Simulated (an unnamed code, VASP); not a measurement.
**One calculation of Cu2O (Cuprite), two programs**

File INCAR:

```
ALGO     = Normal         # electronic algorithm
EDIFF    = 1E-6           # SCF threshold, eV
EDIFFG   = -0.01          # ionic threshold
ENCUT    = 600            # plane-wave cutoff, eV
GGA      = RP             # functional
IBRION   = 2              # ionic algorithm
ISIF     = 3              # what is computed and relaxed
ISMEAR   = -1             # smearing method
IVDW     = 13             # dispersion correction
LASPH    = True           # aspherical terms in the spheres
LCHARG   = False          # write CHGCAR
LREAL    = False          # projectors in reciprocal space
LWAVE    = False          # write WAVECAR
NELM     = 60             # most SCF steps
NSW      = 60             # ionic steps
PREC     = Accurate       # precision mode
SIGMA    = 0.05           # smearing width, eV
```

Contents of KPOINTS:

```
k-points
0
Gamma
  6 6 6
```

File POSCAR:

```
Cu2O
1.0
    4.2600000000      0.0000000000      0.0000000000
    0.0000000000      4.2600000000      0.0000000000
    0.0000000000      0.0000000000      4.2600000000
Cu O
4 2
Direct
    0.7500000000      0.2500000000      0.7500000000
    0.7500000000      0.7500000000      0.2500000000
    0.2500000000      0.7500000000      0.7500000000
    0.2500000000      0.2500000000      0.2500000000
    0.5000000000      0.5000000000      0.5000000000
    0.0000000000      0.0000000000      0.0000000000
```

input.yaml

```yaml
crystal:
  lattice:
    - [4.26, 0.0, 0.0]
    - [0.0, 4.26, 0.0]
    - [0.0, 0.0, 4.26]
  atoms:
    - { symbol: Cu, position: [0.75, 0.25, 0.75] }
    - { symbol: Cu, position: [0.75, 0.75, 0.25] }
    - { symbol: Cu, position: [0.25, 0.75, 0.75] }
    - { symbol: Cu, position: [0.25, 0.25, 0.25] }
    - { symbol: O, position: [0.5, 0.5, 0.5] }
    - { symbol: O, position: [0.0, 0.0, 0.0] }
hamiltonian:
  xc: rpbe
  pseudopotentials: { kind: paw }
  dispersion: d4
kpoints:
  mp_grid: { grid: [6, 6, 6] }
scf:
  occupations: { method: fermi_dirac, width: 0.05 }
output:
  forces: true
  stress: true
  write_density: true
  write_potential: true
  elf: true
  volumetric_format: npy
relax:
  f_tol: 0.01
  max_steps: 40
  cell: { stress_tol: 0.05 }
```

Alike in both runs: task relaxation of cell and atoms; functional RPBE; dispersion D4; k mesh 6 × 6 × 6; occupations fermi-dirac, width 0.05 eV; no spin polarisation.

|  | VASP | unnamed code |
| --- | --- | --- |
| version | VASP 6.6.1 | unnamed code |
| potentials or method | VASP PAW PBE potentials, release 64 (Cu, O) | unnamed-code PAW |
| plane-wave cutoff (eV) | 600 | 420 |
| valence electrons in the cell | 56 | 88 |

|  | VASP | unnamed code | unnamed code less VASP |
| --- | --- | --- | --- |
| gap on the k mesh at the Fermi level, each at its own relaxed structure (eV) | 0.54 | 0.54 | +0.007 |
| relaxed volume (Å³/atom) | 12.92 | 12.85 | -0.071 |
| relaxed cell length with the largest relative difference (Å) | 4.264 | 4.256 | -0.0079 |

The two sets of potentials don't hold the same shells in valence.

Caveats: the PAW data sets were made with another functional, which shifts forces and pressure a little (VASP); the plane-wave basis is chosen anew once the cell has moved, so the energies of steps on either side of that aren't comparable (unnamed code); the pressure holds a Pulay correction of +0.4 GPa for the finite cutoff (unnamed code); the PAW data sets come from PBE, with cores solved anew for the run's functional, which leaves a small shift of forces and pressure (unnamed code). A k mesh can miss the band edges. As with any semilocal functional, this RPBE gap is likely too small.

Cost of the runs:

|  | VASP | unnamed code |
| --- | --- | --- |
| wall time | not given | 22 s |
| run on | 1 core | 2 threads |
| processor | Intel Xeon Platinum 8488C (Sapphire Rapids) | Intel Xeon at 2.5 GHz (Skylake/Cascade Lake) |
| launch command | `mpirun -np 1 vasp_std > vasp.out` | `dft run input.yaml --threads 2 --pin off --max-ram 5632MiB --backend cpu --events-out ev --progress --plain --runs-dir out` |

Each time is that of a single run on a shared host, so it is rough. The unnamed code's time covers its whole relaxation, of 4 steps. The unnamed code was a development build.
